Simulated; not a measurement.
## HgBr, one cell by several methods

```
Hg Br
1.0
    -2.33000    2.33000    5.56000
     2.33000   -2.33000    5.56000
     2.33000    2.33000   -5.56000
Hg Br
2 2
Direct
  0.10800 0.10800 0.00000
  0.89200 0.89200 0.00000
  0.35800 0.35800 0.00000
  0.64200 0.64200 0.00000
```

Atoms are numbered in the order listed.

The cell comes from COD entry 1011070, which wasn't checked; take it as a given geometry. It is an old determination, and later ones may differ.

No spin–orbit coupling, which matters for the heavy atoms here.

All numbers are computed: DFT, PBEsol, PAW with the program's default frozen-core files, scalar-relativistic; DFT, PBEsol, all-electron PAW with datasets made for the crystal, scalar-relativistic; DFT, PBEsol, all-electron LAPW, scalar-relativistic.

For PAW: a Γ-centred 7×7×7 k mesh, Fermi–Dirac smearing of 0.02 eV, cutoff 420 eV, no spin polarisation; the PAW files were made with PBE, and the program remakes their frozen cores for this functional. The crystal-made all-electron datasets (AE datasets) take a cutoff of 340 eV at this cell. LAPW targets a basis error of 1 meV/atom. The runs share mesh, smearing and spin set-up. Plane-wave (PAW) pressures include the program's estimate of the Pulay term.

Stress and pressure are positive in compression.

Levels count from the top of the valence band.

| quantity | PAW | AE datasets | LAPW |
| --- | --- | --- | --- |
| pressure (GPa) | 0.16 | 0.17 | 0.17 |
| stress xx (GPa) | -1.27 | -1.27 | -1.27 |
| stress zz (GPa) | 3.02 | 3.05 | 3.05 |
| force on Hg1, z (eV/Å) | 3.386 | 3.395 | 3.392 |
| force on Br3, z (eV/Å) | -1.101 | -1.101 | -1.101 |
| band gap (eV) | 1.375 | 1.375 | 1.378 |
| highest filled level at P (eV) | -0.627 | -0.629 | -0.626 |
| lowest empty level at P (eV) | 1.622 | 1.622 | 1.625 |
| highest filled level at Γ (eV) | -1.399 | -1.402 | -1.399 |
| lowest empty level at Γ (eV) | 2.695 | 2.693 | 2.696 |
| highest filled level at S (eV) | -0.242 | -0.244 | -0.241 |
| lowest empty level at S (eV) | 3.331 | 3.331 | 3.334 |

Timing: 3 timed runs behind this (inputs of 4 atoms) took 53 s to 6.9 min of wall time each, on one thread of Arm Neoverse V1. Launch command: `dft run input.yaml --threads 1 --pin off --max-ram 4096MiB --backend cpu --events-out ev --progress --plain --runs-dir out`. The hosts were shared, so the times are rough. The program was a development build.
